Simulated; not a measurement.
Wanted: the native input for a run.

| Property | Result |
| --- | --- |
| Task | single point |
| Functional | PBE |
| Potentials or basis | built-in PAW |
| Cutoff | 420 eV (not typed: the program's choice for these potentials) |
| k mesh | 7 × 7 × 7 |
| Occupations | fermi-dirac, width 0.05 eV |
| Spin | collinear spin, ferromagnetic start |
| Starting moments | [0.0, 4.0] μB |
| Fixed moment | 4 μB |

MnAu:

```
CELL_PARAMETERS angstrom
3.20776 0.00000 0.00000
0.00000 3.20776 0.00000
0.00000 0.00000 3.20776
ATOMIC_POSITIONS crystal
Au 0.00000 0.00000 0.00000
Mn 0.50000 0.50000 0.50000
```

The cell comes from a database or a generator and needn't be the stable form of this composition.

The input as run:

input.yaml

```yaml
crystal:
  lattice:
    - [3.20775807, 0.0, 0.0]
    - [0.0, 3.20775807, 0.0]
    - [0.0, 0.0, 3.20775807]
  atoms:
    - { symbol: Au, position: [0.0, 0.0, 0.0] }
    - { symbol: Mn, position: [0.5, 0.5, 0.5], spin: 4.0 }
hamiltonian:
  xc: pbe
  pseudopotentials: { kind: paw }
magnetization:
  spin_polarized: true
  initial_magnetization: 4.0
  spin_locking: { lock_magnetization: hard }
kpoints:
  mp_grid: { grid: [7, 7, 7] }
scf:
  occupations: { method: fermi_dirac, width: 0.05 }
  lower_state_search: "off"
output:
  forces: true
  stress: true
  eigenvalues: true
  write_density: true
  write_potential: true
  elf: true
  volumetric_format: npy
```

Potentials or basis: built-in PAW.

Launch:

```console
$ dft run input.yaml --threads 2 --pin off --max-ram 5632MiB --backend cpu --events-out ev --progress --plain --runs-dir out
```

It gave:

```
Pressure        : -0.3 GPa
Net moment      : 4.00 μB per cell
Absolute moment : 4.18 μB per cell
Site moments    : Au +0.08; Mn +3.85 μB
```

Caveat: the total moment is fixed, so each spin has its own Fermi level; the thresholds are loose for stress.

Wall time 2.4 s on 2 threads of Arm Neoverse V1 (shared host), peak memory 0.3 GiB.
